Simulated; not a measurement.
# Volume per atom: PBE against PBEsol

All results are calculated. Density functional relaxation to zero force (and stress, where the cell is free) that keeps the start's symmetry, energy at zero smearing over the elements' standard crystals or gases in the same functional; plane waves with PAW datasets, Gamma-centred k mesh.

Settings of every row: dispersion none; spin none; wave cutoff 420 eV; occupations gaussian; smearing width 0.1 eV; freedom cell atoms; force tolerance 0.01 eV/Å.

Limits: cells from prototypes or lists of computed structures, which needn't be the stable phases (Al, Nb, Cd, Hf, Pb, Hg, Ca).

Limits of some rows: lies under the reference phase in this functional (Pb); a crossing between the sampled k points may be missed (Hg); the functional opens a gap in swollen mercury (Hg).

Each row is one system, relaxed from the same start, with functional PBEsol and with PBE. The rows are a selection: systems with far-off first values are left out. The two levels ran on different k meshes in 2 of the rows, so the shift holds some error of sampling there.

```
row  formula     space group  atoms in the cell  V at the start (Å³/atom)  k mesh, PBEsol  k mesh, PBE  PBEsol (Å³)  PBE (Å³)
  1       Al  P6_3/mmc (194)                  2                     16.67        24x24x12     24x24x12        16.32     16.64
  2       Ag     Fm-3m (225)                  1                     17.29        24x24x24     18x18x18        16.65     17.84
  3       Nb  I4_1/amd (141)                  2                     18.74        22x22x22     22x22x22        18.46     19.17
  4       Cd    I4/mmm (139)                  1                     22.48        24x24x24     24x24x24        20.94     22.82
  5       Hf  I4_1/amd (141)                  2                     22.85        20x20x20     20x20x20        22.19     23.32
  6       Pb       C2/m (12)                  2                     32.42         14x14x8      14x14x8        30.02     31.97
  7       Hg     Fd-3m (227)                  2                     36.23        14x14x14     12x12x12        36.23         ?
  8       Ca     Pm-3n (223)                  8                     43.95           6x6x6        6x6x6        40.80     42.46
```

Question: what volume per atom should Hg (row 7) have with PBE?

Worked estimate. Take the shift, the second value less the first: 0.32, 1.19, 0.71, 1.88, 1.13, 1.95, 1.66 Å³ in the shown rows, 1.263 Å³ in the mean. Its slope on the first value, 0.0422, is under 2.5 standard errors, so the mean serves, with a standard deviation of 0.61 Å³. The shift is 1.26 Å³, which gives 36.23 + 1.26 = 37.49 Å³.

The calculation gave 56.20 Å³, a shift of 19.97. The estimate is 18.71 Å³ too low, about 31 standard deviations; taking the first value unchanged would miss by 19.97 Å³.

Wall times: PBEsol cell relaxation (8 runs), 8.4 s to 6.9 min each; PBE cell relaxation (8 runs), 12 s to 3.3 min each. They ran on one thread (processor not recorded). The times give a sense of scale, and aren't a controlled comparison. The program was a development build.
